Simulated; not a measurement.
LuSe, one cell by several methods

```
CELL_PARAMETERS angstrom
0.00000 2.78800 2.78800
2.78800 0.00000 2.78800
2.78800 2.78800 0.00000
ATOMIC_POSITIONS crystal
Lu 0.00000 0.00000 0.00000
Se 0.50000 0.50000 0.50000
```

Atoms are numbered in the order listed.

The cell is COD entry 1538176, as deposited and not checked against the literature; nothing was relaxed.

Spin–orbit coupling is left out, though it moves levels of the heavy atoms by tenths of an eV or more.

Methods: DFT, PBE, PAW with the program's default frozen-core files, scalar-relativistic; DFT, PBE, all-electron LAPW, scalar-relativistic.

For PAW: a Γ-centred 9×9×9 k mesh, Fermi–Dirac smearing of 0.02 eV, cutoff 420 eV, no spin polarisation. LAPW targets a basis error of 1 meV/atom. The runs share mesh, smearing and spin set-up. Plane-wave (PAW) pressures include the program's estimate of the Pulay term.

Stress and pressure are positive in compression.

Levels count from the Fermi level.

PAW results:

```
                      quantity     PAW
                pressure (GPa)    3.01
highest filled level at X (eV)  -2.426
  lowest empty level at X (eV)   1.108
highest filled level at U (eV)  -0.690
  lowest empty level at U (eV)   2.488
highest filled level at Γ (eV)  -0.257
```

What does LAPW (all electrons) give for the same quantities?


```tsv
quantity	LAPW
pressure (GPa)	3.02
highest filled level at X (eV)	-2.427
lowest empty level at X (eV)	1.108
highest filled level at U (eV)	-0.690
lowest empty level at U (eV)	2.488
highest filled level at Γ (eV)	-0.257
```

Timing: of two timed runs behind this (inputs of 2 atoms), the shorter took 33 s of wall time and the longer 34 s, on one thread (processor not recorded). Launch command: `dft run input.yaml --threads 1 --pin off --max-ram 2048MiB --backend cpu --events-out ev --progress --plain --runs-dir out`. The program was a development build.
